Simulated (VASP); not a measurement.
# EuS (Fm-3m) in VASP: notebook, part 2 of 2

VASP 6.6.1. The steps go on from the part before.

### Step 3. Single point, PBE, collinear spin, ferromagnetic start

INCAR reads:

```
SYSTEM = EuS
PREC = Accurate ; ENCUT = 520
EDIFF = 1E-7 ; ISMEAR = 0
SIGMA = 0.025 ; LREAL = .FALSE.
LASPH = .TRUE. ; NELM = 120
ALGO = Fast ; ISIF = 2
LWAVE = .FALSE. ; LCHARG = .FALSE.
ISPIN = 2 ; MAGMOM = 7 0
LORBIT = 11 ; LMAXMIX = 6
GGA = PE
```

KPOINTS reads:

```
Automatic mesh
0
G
  8 8 8
  0 0 0
```

POSCAR reads:

```
EuS
1.0
    0.0000000000      2.9785000000      2.9785000000
    2.9785000000      0.0000000000      2.9785000000
    2.9785000000      2.9785000000      0.0000000000
Eu S
1 1
Direct
    0.0000000000      0.0000000000      0.0000000000
    0.5000000000      0.5000000000      0.5000000000
```

Potentials or basis: VASP PAW PBE potentials, release 64 (Eu, S).

The run is started by

```console
$ cat potpaw_PBE.64/Eu/POTCAR potpaw_PBE.64/S/POTCAR > POTCAR
$ mpirun -np 1 vasp_std > vasp.out
```

OUTCAR:

```text
SYSTEM = EuS
   PREC = Accurate
   ENCUT = 520
   EDIFF = 1E-7
   ISMEAR = 0
   LREAL = .FALSE.
   LASPH = .TRUE.
   NELM = 120
   ISIF = 2
   ISPIN = 2
   LORBIT = 11
   GGA = PE

 ion  position               nearest neighbor table
   1  0.000  0.000  0.000-   2 2.98   2 2.98   2 2.98   2 2.98   2 2.98   2 2.98
   2  0.500  0.500  0.500-   1 2.98   1 2.98   1 2.98   1 2.98   1 2.98   1 2.98

  LATTYP: Found a face centered cubic cell.
 ALAT       =     5.9570000000

  Lattice vectors:

 A1 = (   0.0000000000,   2.9785000000,   2.9785000000)
 A2 = (   2.9785000000,   0.0000000000,   2.9785000000)
 A3 = (   2.9785000000,   2.9785000000,   0.0000000000)

Analysis of symmetry for initial positions (statically):
=====================================================================
 Subroutine PRICEL returns:
 Original cell was already a primitive cell.

 Routine SETGRP: Setting up the symmetry group for a
 face centered cubic supercell.

 Subroutine GETGRP returns: Found 48 space group operations
 (whereof 48 operations were pure point group operations)
 out of a pool of 48 trial point group operations.

The static configuration has the point symmetry O_h .

Analysis of symmetry for dynamics (positions and initial velocities):
=====================================================================
 Subroutine PRICEL returns:
 Original cell was already a primitive cell.

 Routine SETGRP: Setting up the symmetry group for a
 face centered cubic supercell.

 Subroutine GETGRP returns: Found 48 space group operations
 (whereof 48 operations were pure point group operations)
 out of a pool of 48 trial point group operations.

The dynamic configuration has the point symmetry O_h .

Analysis of structural, dynamic, and magnetic symmetry:
=====================================================================
 Subroutine PRICEL returns:
 Original cell was already a primitive cell.

 Routine SETGRP: Setting up the symmetry group for a
 face centered cubic supercell.

 Subroutine GETGRP returns: Found 48 space group operations
 (whereof 48 operations were pure point group operations)
 out of a pool of 48 trial point group operations.

The overall configuration has the point symmetry O_h .

 Subroutine INISYM returns: Found 48 space group operations
 (whereof 48 operations are pure point group operations),
 and found     1 'primitive' translations

----------------------------------------------------------------------------------------

                                     Primitive cell

  volume of cell :      52.8473

  direct lattice vectors                    reciprocal lattice vectors
     0.000000000  2.978500000  2.978500000    -0.167869733  0.167869733  0.167869733
     2.978500000  0.000000000  2.978500000     0.167869733 -0.167869733  0.167869733
     2.978500000  2.978500000  0.000000000     0.167869733  0.167869733 -0.167869733

  length of vectors
     4.212235096  4.212235096  4.212235096     0.290758907  0.290758907  0.290758907

  position of ions in fractional coordinates (direct lattice)
     0.000000000  0.000000000  0.000000000
     0.500000000  0.500000000  0.500000000

  ion indices of the primitive-cell ions
   primitive index   ion index
                 1           1
                 2           2

----------------------------------------------------------------------------------------

 KPOINTS: Automatic mesh

[... 66 lines left out ...]
   NELM   =    120;   NELMIN=  2; NELMDL= -5     # of ELM steps
   EDIFF  = 0.1E-06   stopping-criterion for ELM
   LREAL  =      F    real-space projection
   EDIFFG = 0.1E-05   stopping-criterion for IOM
   NSW    =      0    number of steps for IOM
   IBRION =     -1    ionic relax: 0-MD 1-quasi-New 2-CG
   NFREE  =      0    steps in history (QN), initial steepest desc. (CG)
   ISIF   =      2    stress and relaxation
   ISYM   =      2    0-nonsym 1-usesym 2-fastsym
   POTIM  = 0.5000    time-step for ionic-motion
   TEBEG  =    0.0;   TEEND  =   0.0 temperature during run
   PSTRESS=    0.0 pullay stress
   NELECT =      23.0000    total number of electrons
   NUPDOWN=      -1.0000    fix difference up-down
   EMIN   =  10.00;   EMAX   =-10.00  energy-range for DOS
   EFERMI =   0.00;   METHOD = LEGACY
   ISMEAR =     0;   SIGMA  =   0.03  broadening in eV -4-tet -1-fermi 0-gaus
   EFERMI_NEDOS =   21; number of points for ismear=-14 and -15
   IALGO  =     68    algorithm
   IMIX   =      4    mixing-type and parameters
     AMIX     =   0.40;   BMIX     =  1.00
     AMIX_MAG =   1.60;   BMIX_MAG =  1.00
  volume/ion in A,a.u.               =      26.42       178.32
  Fermi-wavevector in a.u.,A,eV,Ry     =   1.240633  2.344456 20.941667  1.539169
  Thomas-Fermi vector in A             =   2.375065
   LORBIT       =     11    0 simple, 1 ext, 2 COOP (PROOUT), +10 PAW based schemes
   GGA     = PE    functional components
   LHFCALC =     F    Hartree Fock is set to
   AEXX    =    0.0000 exact exchange contribution
   IVDW    =     0    specifies the selected vdW correction
   LEPSILON=     F    determine dielectric tensor
   LRPA    =     F    only Hartree local field effects (RPA)
 spin polarized calculation
 RMM-DIIS sequential band-by-band and
 Gauss-broadening in eV      SIGMA  =   0.03
  energy-cutoff  :      520.00
  volume of cell :       52.85
 maximum number of plane-waves:      1436
   NGX = 15   NGY = 15   NGZ = 15

 number of electron      23.0000004 magnetization       6.9882815

 Free energy of the ion-electron system (eV)
  ---------------------------------------------------
  ext. energy  EPLUGINS =         0.00000000
  ---------------------------------------------------
  free energy    TOTEN  =       -19.89742733 eV

  energy without entropy =      -19.89719606  energy(sigma->0) =      -19.89731170

 E-fermi :   4.2690     XC(G=0):  -9.6348

 val. band max:        4.2393191469   @ k =   0.1250   0.0000   0.0000
 cond. band min:       4.2764404983   @ k =   0.1250   0.1250   0.0000
 fundamental gap:      0.0371213515
 Fermi energy:         4.2689569509

 spin component 1

 k-point     1 :       0.0000    0.0000    0.0000
  band No.  band energies     occupation
      1     -37.2053      1.00000
      2     -15.9204      1.00000
      3     -15.9204      1.00000
      4     -15.9204      1.00000
      5      -9.1819      1.00000
      6       1.5232      1.00000
[... 517 lines left out ...]
     18       8.3280      0.00000
     19       8.7456      0.00000

 [... further k-points ...]

 spin component 2

 k-point     1 :       0.0000    0.0000    0.0000
  band No.  band energies     occupation
      1     -34.1194      1.00000
      2     -13.6604      1.00000
      3     -13.6604      1.00000
      4     -13.6604      1.00000
      5      -9.1773      1.00000
      6       1.6705      1.00000
[... 517 lines left out ...]
     18       9.7082      0.00000
     19      10.1115      0.00000

 [... further k-points ...]

------------------------ aborting loop because EDIFF is reached ----------------------------------------

  FORCE on cell =-STRESS in cart. coord.  units (eV):
  Direction    XX          YY          ZZ          XY          YZ          ZX
  --------------------------------------------------------------------------------------
  -------------------------------------------------------------------------------------
  Total       -0.9184846     -0.9184846     -0.9184846      0.0000000      0.0000000     -0.0000000
  in kB      -27.8457983    -27.8457983    -27.8457983      0.0000000      0.0000000     -0.0000000
  external PRESSURE =     -27.8457983 kB  Pullay stress =       0.0000000 kB

 VOLUME and BASIS-vectors are now :
 -----------------------------------------------------------------------------
  energy-cutoff  :      520.00
  volume of cell :       52.85
      direct lattice vectors                 reciprocal lattice vectors
     0.000000000  2.978500000  2.978500000    -0.167869733  0.167869733  0.167869733
     2.978500000  0.000000000  2.978500000     0.167869733 -0.167869733  0.167869733
     2.978500000  2.978500000  0.000000000     0.167869733  0.167869733 -0.167869733

 POSITION                                       TOTAL-FORCE (eV/Angst)
 -----------------------------------------------------------------------------------
      0.00000      0.00000      0.00000        -0.000000      0.000000      0.000000
      2.97850      2.97850      2.97850         0.000000     -0.000000     -0.000000
 -----------------------------------------------------------------------------------
    total drift:                                0.000000     -0.000000     -0.000000

  FREE ENERGIE OF THE ION-ELECTRON SYSTEM (eV)
  ---------------------------------------------------
  free  energy   TOTEN  =       -19.8974273325 eV

  energy  without entropy=      -19.8971960607  energy(sigma->0) =      -19.89731170

 total charge

# of ion       s       p       d       f       tot
--------------------------------------------------
    1        2.027   5.757   0.304   6.658  14.747
    2        1.316   2.430   0.000   0.000   3.746
--------------------------------------------------
tot          3.343   8.188   0.304   6.658  18.493

 magnetization (x)

# of ion       s       p       d       f       tot
--------------------------------------------------
    1       -0.015  -0.114   0.093   6.628   6.592
    2       -0.007  -0.066   0.000   0.000  -0.073
--------------------------------------------------
tot         -0.022  -0.180   0.093   6.628   6.519
```

stdout:

```text
POSCAR found type information on POSCAR EuS
 POSCAR found :  2 types and       2 ions
 scaLAPACK will be used
 LDA part: xc-table for (Slater+PW92), standard interpolation
 POSCAR, INCAR and KPOINTS ok, starting setup
 FFT: planning ... GRIDC
 FFT: planning ... GRID_SOFT
[... 96 lines left out ...]
WARNING in EDDRMM: call to ZHEGV failed, returncode =   8  4      1
WARNING in EDDRMM: call to ZHEGV failed, returncode =   6  3      8
WARNING in EDDRMM: call to ZHEGV failed, returncode =   8  4      1
WARNING in EDDRMM: call to ZHEGV failed, returncode =   8  4      1
WARNING in EDDRMM: call to ZHEGV failed, returncode =   8  4      1
WARNING in EDDRMM: call to ZHEGV failed, returncode =   8  4      1
WARNING in EDDRMM: call to ZHEGV failed, returncode =   8  4      1
 num prob WARNING in EDDRMM: call to ZHEGV failed, returncode =   8  4      8
WARNING in EDDRMM: call to ZHEGV failed, returncode =   8  4      1
WARNING in EDDRMM: call to ZHEGV failed, returncode =   8  4      1
WARNING in EDDRMM: call to ZHEGV fa
```

Run time: 2.9 min. Hardware: 1 thread of Intel Xeon Platinum 8488C (Sapphire Rapids), shared host; peak memory 0.26 GiB.

Results:

```yaml
Free_energy: -19.8974 eV
Pressure: -2.8 GPa
Band_gap_on_the_k_mesh: none (metal or under the smearing width)
Net_moment: 6.99 μB per cell
Site_moments: Eu +6.59; S -0.07 μB
Valence_electrons_inside_the_program's_atomic_spheres: Eu 14.75; S 3.75
```

Levels at points of the mesh, in eV from the Fermi level:
Spin up:
```tsv
k point	band 12	band 13	band 14	band 15	band 16	band 17	band 18	band 19
(0.00, 0.00, 0.00)	-0.21	0.11	0.11	0.11	0.82	1.09	1.10	1.60
(0.50, 0.00, 0.00)	-0.25	-0.25	-0.21	-0.20	2.96	3.24	3.66	3.66
(0.50, 0.50, 0.00)	-0.26	-0.26	-0.22	-0.04	-0.04	3.10	3.24	4.62
```
Spin down:
```
           k point  band 5  band 6  band 7  band 8  band 9  band 10  band 11  band 12
(0.00, 0.00, 0.00)  -13.45   -2.60   -2.60   -2.60    1.45     1.87     1.87     1.87
(0.50, 0.00, 0.00)  -12.49   -5.11   -3.72   -3.72    2.89     4.06     4.14     4.14
(0.50, 0.50, 0.00)  -13.11   -3.73   -2.95   -2.95   -0.12     3.95     3.97     4.30
```

Caveat: spin-orbit coupling is left out, which moves the levels of the heavy elements; a cell with one magnetic atom can't hold antiferromagnetic order, which such compounds often take; without U or exact exchange the f levels are misplaced, which can close gaps and shift moments and volumes. The state reached can hang on the start; a lower one may exist.

### Step 4. Single point, PBE, collinear spin, ferromagnetic start

INCAR reads:

```
SYSTEM = EuS
  ALGO = Fast
  EDIFF = 1E-6
  ENCUT = 520
  GGA = PE
  ISIF = 2
  ISMEAR = 0
  ISPIN = 2
  LASPH = .TRUE.
  LCHARG = .FALSE.
  LMAXMIX = 6
  LORBIT = 11
  LREAL = .FALSE.
  LWAVE = .FALSE.
  MAGMOM = 7 0
  NELM = 150
  PREC = Accurate
  SIGMA = 0.018000000000000002
```

KPOINTS reads:

```
k-points
0
G
  8 8 8
  0 0 0
```

POSCAR is that of step 3.

The run is started by

```console
$ cat potpaw_PBE.64/Eu/POTCAR potpaw_PBE.64/S/POTCAR > POTCAR
$ mpirun -np 1 vasp_std > vasp.out
```

Wall time 1.9 min (1 thread of Intel Xeon Platinum 8559C (Emerald Rapids), shared host); peak memory 0.25 GiB.

It converged, with:

* Free energy: -19.8974 eV
* Pressure: -2.8 GPa
* Band gap on the k mesh: none (metal or under the smearing width)
* Net moment: 6.99 μB per cell
* Site moments: Eu +6.59; S -0.07 μB
* Valence electrons inside the program's atomic spheres: Eu 14.75; S 3.75

Levels at points of the mesh, in eV from the Fermi level:
Spin up:
```
           k point  band 11  band 12  band 13  band 14  band 15  band 16  band 17  band 18  band 19
(0.00, 0.00, 0.00)    -0.21    -0.21     0.11     0.11     0.11     0.82     1.10     1.10     1.37
(0.50, 0.00, 0.00)    -0.34    -0.25    -0.25    -0.21    -0.20     2.96     3.24     3.66     3.66
(0.50, 0.50, 0.00)    -0.28    -0.26    -0.26    -0.22    -0.04    -0.04     3.11     3.25     4.63
```
Spin down:
```
           k point  band 6  band 7  band 8  band 9  band 10  band 11
(0.00, 0.00, 0.00)   -2.60   -2.60   -2.60    1.45     1.87     1.87
(0.50, 0.00, 0.00)   -5.11   -3.72   -3.72    2.89     4.06     4.14
(0.50, 0.50, 0.00)   -3.73   -2.95   -2.95   -0.12     3.95     3.97
```

Caveat: spin-orbit coupling is left out, which moves the levels of the heavy elements; a cell with one magnetic atom can't hold antiferromagnetic order, which such compounds often take; without U or exact exchange the f levels are misplaced, which can close gaps and shift moments and volumes.

### Step 5. Overview

```csv
smearing,gap on the mesh (eV),pressure (GPa),moment (μB)
gaussian 0.012 eV,none,-2.8,6.99
gaussian 0.025 eV,none,-2.8,6.99
gaussian 0.018 eV,none,-2.8,6.99
```

Alike in all rows: task single point; level PBE; potentials or basis VASP PAW PBE potentials, release 64 (Eu, S); spin collinear, ferromagnetic start; cell as given; k mesh 8 × 8 × 8; cutoff (eV) 520.

Every run on the cell as given and a fine mesh finds a metal.

Caveats: spin-orbit coupling is left out, which moves the levels of the heavy elements; a cell with one magnetic atom can't hold antiferromagnetic order, which such compounds often take; without U or exact exchange the f levels are misplaced, which can close gaps and shift moments and volumes.

Total energies depend on the potentials used, so only differences within one code and one set of settings carry meaning.

### Step 6. Against experiment

Step 2. Against the measured gap of EuS, 1.72 eV (optical; 300 K; powder; “Crystal-field mediated electronic transitions of EuS up to 35 GPa”, 2022, pmc:8786971), the calculated 0.00 eV is off by -1.72 eV. So large a miss can be the level of theory's own, or it may mean another phase, state or a wrong row. Spin-orbit coupling on Eu is left out. The value is that of PBE on a finite k mesh, which can miss the band edges, without temperature or zero-point motion. Semilocal functionals fall short of measured gaps as a rule. The run's magnetic order (collinear spin, ferromagnetic start) needn't be the measured crystal's.

Step 3. Against the measured gap of EuS, 1.72 eV (optical; 300 K; powder; “Crystal-field mediated electronic transitions of EuS up to 35 GPa”, 2022, pmc:8786971), the calculated 0.00 eV is off by -1.72 eV. So large a miss can be the level of theory's own, or it may mean another phase, state or a wrong row. Spin-orbit coupling on Eu is left out. The value is that of PBE on a finite k mesh, which can miss the band edges, without temperature or zero-point motion. Semilocal functionals fall short of measured gaps as a rule. The run's magnetic order (collinear spin, ferromagnetic start) needn't be the measured crystal's.

Step 4. Measured gap of EuS: 1.72 eV (optical; 300 K; powder; “Crystal-field mediated electronic transitions of EuS up to 35 GPa”, 2022, pmc:8786971). This calculation gives 0.00 eV (-1.72 eV). So large a miss can be the level of theory's own, or it may mean another phase, state or a wrong row. Spin-orbit coupling on Eu is left out. The value is that of PBE on a finite k mesh, which can miss the band edges, without temperature or zero-point motion. Semilocal functionals fall short of measured gaps as a rule. The run's magnetic order (collinear spin, ferromagnetic start) needn't be the measured crystal's.
